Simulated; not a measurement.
A first try at a fixed-spin-moment curve of Cr, space group Im-3m, using the DFT code, driven from Python.

`cr.xyz`
```text
1
Lattice="-1.44195 1.44195 1.44195 1.44195 -1.44195 1.44195 1.44195 1.44195 -1.44195" Properties=species:S:1:pos:R:3 pbc="T T T"
Cr    0.00000000    0.00000000    0.00000000
```

`fsm_cr.py`:
```python
"""Energy of Cr against a locked total moment."""

import dft as az

system = az.Crystal.from_extxyz("cr.xyz")

base = (
    system.calculation()
    .functional("pbe")
    .pseudopotentials("paw")
    .basis(31 * az.Ry)
    .kpoints(mesh=(13, 13, 13))
    .occupations("fermi_dirac")
    .charge(0.5)
    .scf(max_iterations=85)
)
# a hard lock holds the total moment, with one Fermi level a spin
rows = []
for total in [0.0, 0.6, 1.2, 1.8, 2.4, 3.0, 3.6]:
    summary = base.spin("collinear", total=total, lock="hard").run().report
    up, down = summary["spin_fermi_energies_ev"]
    rows.append((total, summary["free_energy_ev"], up - down, summary["absolute_magnetization_mub"]))
reference = rows[0][1]
rows = [(m, 1000 * (e - reference), split, size) for m, e, split, size in rows]
for row in rows:
    print("; ".join(f"{name} = {round(v, 4) if isinstance(v, float) else v}" for name, v in zip(["total muB", "F - F(0) meV", "EF up - down eV", "absolute muB"], row)))
best = min(rows, key=lambda row: row[1])
print(f"lowest at {best[0]} muB per cell, {best[1]:.1f} meV against the first point")
```

`python fsm_cr.py` gives:
```text
RunWarning: this spin-polarised run has no starting moment large enough to seed its density, and nothing else in its deck makes the two spin channels differ, so an SCF from that start keeps the magnetisation at zero until it first converges, unless a state found ahead of a linear-response series gives it moments (lr_reference_state). Behind a single point's SCF or a chain's scf step, and behind the single point that a walk or a batch makes first, from which its own SCFs then go on, or that a [...]
total muB = 0.0; F - F(0) meV = 0.0; EF up - down eV = 0.0; absolute muB = 0.0
total muB = 0.6; F - F(0) meV = 118.6773; EF up - down eV = 0.7454; absolute muB = 0.6
total muB = 1.2; F - F(0) meV = 373.565; EF up - down eV = 0.9424; absolute muB = 1.2
total muB = 1.8; F - F(0) meV = 680.9504; EF up - down eV = 1.1018; absolute muB = 1.8
total muB = 2.4; F - F(0) meV = 1029.9434; EF up - down eV = 1.2173; absolute muB = 2.4
total muB = 3.0; F - F(0) meV = 1410.7851; EF up - down eV = 1.3444; absolute muB = 3.0
total muB = 3.6; F - F(0) meV = 1894.3421; EF up - down eV = 1.9236; absolute muB = 3.6
lowest at 0.0 muB per cell, 0.0 meV against the first point
```
(Warnings from the package without file and line, shortened.)

The script ran to its end, but the result can't be trusted. Why?

The fault: the net charge is wrong for this system. The change:

```diff
--- before
+++ after
@@ -13,3 +13,2 @@
     .occupations("fermi_dirac")
-    .charge(0.5)
     .scf(max_iterations=85)
```

The mended script runs so:

```console
$ python fsm_cr.py
RunWarning: this spin-polarised run has no starting moment large enough to seed its density, and nothing else in its deck makes the two spin channels differ, so an SCF from that start keeps the magnetisation at zero until it first converges, unless a state found ahead of a linear-response series gives it moments (lr_reference_state). Behind a single point's SCF or a chain's scf step, and behind the single point that a walk or a batch makes first, from which its own SCFs then go on, or that a [...]
total muB = 0.0; F - F(0) meV = 0.0; EF up - down eV = 0.0; absolute muB = 0.0
total muB = 0.6; F - F(0) meV = 159.9616; EF up - down eV = 0.9077; absolute muB = 0.6
total muB = 1.2; F - F(0) meV = 480.525; EF up - down eV = 1.1786; absolute muB = 1.2
total muB = 1.8; F - F(0) meV = 855.1307; EF up - down eV = 1.3167; absolute muB = 1.8
total muB = 2.4; F - F(0) meV = 1273.1565; EF up - down eV = 1.4708; absolute muB = 2.4
total muB = 3.0; F - F(0) meV = 1735.4054; EF up - down eV = 1.6104; absolute muB = 3.0
total muB = 3.6; F - F(0) meV = 2253.9601; EF up - down eV = 1.9379; absolute muB = 3.6
lowest at 0.0 muB per cell, 0.0 meV against the first point
```
(Warnings from the package without file and line, shortened.)

Reading the output:
- For a metal this k-point mesh is coarse: on a finer one energies can move by several to tens of meV an atom and pressures by half a GPa or more, differences at one mesh by less.
- Only points where the Fermi levels of the two spins meet (minima, maxima and zero moment) are free solutions; a shallow minimum can lie between the points.
- Finished in 9 s on 1 thread of Intel(R) Xeon(R) 6975P-C (Granite Rapids) (shared host), peak memory 0.37 GiB.
